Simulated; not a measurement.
A plane-wave DFT run (scalar-relativistic PAW potentials unless the input names others): input and command.

```yaml
crystal:
  lattice:
    - [3.8189701557, 0.0, 0.0]
    - [0.0, 3.8189701557, 0.0]
    - [0.0, 0.0, 3.8189701557]
  atoms:
    - { symbol: Ca, position: [0.0, 0.0, 0.0] }
    - { symbol: Tl, position: [0.5, 0.5, 0.5] }
basis:
  ecutwfc: 420
kpoints:
  mp_grid: { grid: [12, 12, 12] }
hamiltonian:
  xc: pbesol
scf:
  occupations: { method: gaussian, width: 0.1 }
  max_iter: 2
output:
  forces: true
  eigenvalues: true
  stress: true
```

```bash
dft run input.yaml --threads 4 --pin off --max-ram 11264MiB --backend cpu --events-out ev --progress --plain --runs-dir out
```

Abridged log:
```
Pseudopotentials: kind: paw
Pseudopotential: Ca, paw, valence charge 10, recommended cutoff 420 eV (normal)
Pseudopotential: Tl, paw, valence charge 13, recommended cutoff 420 eV (normal)
Functional definition: PBEsol
Crystal: 2 atoms, lattice volume = 55.698 Å³
Basis set: ecut = 420 eV, 1045 PW (Γ), exchange–correlation on 54×54×54 points (8 copies of the dense FFT grid, shifted against one another)
Bands: 16, of which v1, the nominal top of the filled ones, is band 12 counted from 1 (11 counted from 0)
Symmetry: 48 space group operations
Space group: Pm-3m (ITA 221), of the structure as read, at distance tolerance 3.8e-5 Å
k-points: 84 of 1728
Initial density: superposition of atomic densities (neutral atoms: chi_scale 0, normalization atom), corrected by the library's trained network
Initial wavefunctions: pseudopotential atomic-orbital guess
Functional: x = pbesol(κ = 0.804, μ = 0.12345679), c = pbesol(β = 0.046)
SCF iter   1: F=—  HF=-13090.413904 eV  |F-HF|=—  |Δ(HF+E_count)|=         —  Δρ=2.88e-3  dr2=5.41e-3  ethr=1.77e-3  ⟨swp⟩=4.0  Hψ=15494  notcnv=0
SCF iter   2: F=—  HF=-13090.412132 eV  |F-HF|=—  |Δ(HF+E_count)|=   1.77e-3  Δρ=1.41e-3  dr2=1.58e-3  ethr=2.35e-5  ⟨swp⟩=3.1  Hψ=7323  notcnv=0
```

Find the fault.

The fault is too few SCF iterations (scf.max_iter: not typed → 2, the first being the value of the sound run). Setting it back cures it. The log, from which this was withheld above, says: «Error: did not converge after 2 iterations: dr2 = 1.58e-3 (threshold 1.00e-7), under the density mixer `msr1`, which `scf.mixing.algorithm: auto` chose by the deck's other keys (type `scf.mixing.algorithm: msr1` to keep it); raise `scf.max_iter`, which need not help a stalled SCF, or adjust the mixing (`scf.mixing`) or, under a smearing, its width (`scf.occupations.width` …» The run stopped without converging. A reference run on usual settings, whose relaxation ended at this geometry, converged, and the end of its own relaxation has pressure 0.01 GPa, largest force 0.000 eV/Å, no gap on the mesh.

It took 0.6 s on 4 threads of Intel(R) Xeon(R) Platinum 8488C (Sapphire Rapids) (shared host), peak memory 0.4 GiB.